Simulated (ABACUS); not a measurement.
Si:

```
Si
1.0
     0.00000    2.72185    2.72185
     2.72185    0.00000    2.72185
     2.72185    2.72185    0.00000
Si
2
Cartesian
  2.7219 2.7219 2.7219
  4.0828 4.0828 4.0828
```

| Quantity | Value |
| --- | --- |
| Program | ABACUS 3.10.1 |
| Task | relaxation of cell and atoms |
| Functional | RPBE |
| Potentials or basis | PseudoDojo NC SR 0.4.1 PBE standard |
| Cutoff | 490 eV |
| Density cutoff | 1959 eV |
| Basis | plane waves |
| k mesh | 6 × 6 × 6 |
| Occupations | fermi-dirac, width 0.05 eV |
| Spin | no spin polarisation |

At the start: pressure 1.9 GPa; volume 20.16 Å³/atom.

Question: How do energy, volume and symmetry change on relaxing?

Answer: Over 3 steps the energy falls by 2.5 meV/atom and the volume is 20.60 Å³/atom (+2.1 %); space group Fd-3m (No. 227, to 0.05 Å).

Step by step:
| step | energy change (eV) | largest force (eV/Å) | pressure (GPa) | volume (Å³) |
| --- | --- | --- | --- | --- |
| 1 | 0.0000 | 0.0000 | 1.91 | 40.33 |
| 2 | -0.0027 | 0.0000 | -1.23 | 41.80 |
| 3 | -0.0051 | 0.0000 | 0.00 | 41.19 |

Final structure:
```
Si
1.0
     0.00000    2.74114    2.74114
     2.74114    0.00000    2.74114
     2.74114    2.74114    0.00000
Si
2
Direct
  0.50000 0.50000 0.50000
  0.75000 0.75000 0.75000
```

Caveat: the potentials were made for another functional, which shifts forces and pressure.

The RPBE cell relaxation behind this (2 atoms in its input) took 2.2 s on 4 MPI ranks of Intel Xeon Platinum 8488C (Sapphire Rapids). Launch command: `OMP_NUM_THREADS=1 mpirun -np 4 abacus > log`. The host was shared with other jobs, which can slow a run.
